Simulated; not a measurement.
A 6-atom cell of BaHCl started from a crystallographic database with hydrogen sites as listed, relaxed with r2SCAN. It is tetragonal, P4/nmm (No. 129); a = 4.400 Å, c = 7.238 Å in the conventional setting, 23.35 Å³ an atom. Around Ba lie 4 H at 2.66 Å and 5 Cl at 3.23–3.27 Å; around H lie 4 Ba at 2.66 Å and 4 Cl at 3.33 Å; around Cl lie 5 Ba at 3.23–3.27 Å and 4 H at 3.33 Å.

The questions ask for values computed with a PAW code on this geometry. Calculated for a static, non-magnetic cell.

Given (6×6×4 mesh): With r2SCAN the gap is 3.79 eV and direct, at Z.

Question: Estimate the gap with PBE on 6×6×4.

Answer: The PBE gap is direct at Z: 3.41 eV. The gap differs by -0.38 eV from r2SCAN's.

Question: Estimate the gap with DDH-PBE0 on 4×4×2.

Answer: DDH-PBE0 gives a direct gap of 5.46 eV at Z. The share of exact exchange is 0.278. The gap differs by +1.67 eV from r2SCAN's.

Question: What are ε∞ and the Born charges with r2SCAN?

Answer: The clamped-ion dielectric constant comes out as 3.41 along x and y, 3.36 along z. Born charges, averaged over directions: Ba +2.38, H -1.02, Cl -1.36 e. The program notes that the ground state's band table doesn't vouch for all the bands that the response reads.

The runs are scalar-relativistic, without spin-orbit coupling.

The meshes of the hybrids are coarse, so their gaps aren't converged to the digits shown.

Cost: 7 timed runs behind this (inputs of 6 atoms) needed 4.8 to 52 s of wall time each (median 19 s), on 2 threads of AMD EPYC 7R13 (Zen 3), plus one NVIDIA H100 GPU for 3 of the runs. Among them: PBE band structure, 4.8 s on 2 threads; r2SCAN relaxation, 19 s on 2 threads. This isn't a like-for-like benchmark. The hosts were shared, so the times are rough. The program was a development build.
